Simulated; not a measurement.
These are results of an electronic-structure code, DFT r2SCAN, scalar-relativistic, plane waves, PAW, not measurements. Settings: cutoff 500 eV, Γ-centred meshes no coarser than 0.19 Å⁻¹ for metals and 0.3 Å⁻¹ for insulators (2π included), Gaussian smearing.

These are static lattice energies at zero pressure. The comparison covers the computed candidates alone. For metals, differences of a few meV/atom aren't resolved. Spin–orbit coupling is left out. The magnetic state reached may not be the lowest. Magnetic atoms first started from parallel or listed moments, and other orders weren't tried. The functional can misorder magnetic and non-magnetic phases.

**Question.** Which is lower for NiPt, the CuAu (L1_0) or the CuPt (L1_1) structure, and by how much?

**Answer.** The CuAu (L1_0) structure, by 19 meV/atom. It takes 13.1 Å³/atom against 13.4.

Run times: 6 of the runs behind this (r2SCAN cell relaxation) took 16 s to 13 min of wall time each (median 2.7 min), on 1 to 4 threads of various Arm Neoverse and Intel Xeon processors (where recorded). Some hosts were shared, and the program was a development build.
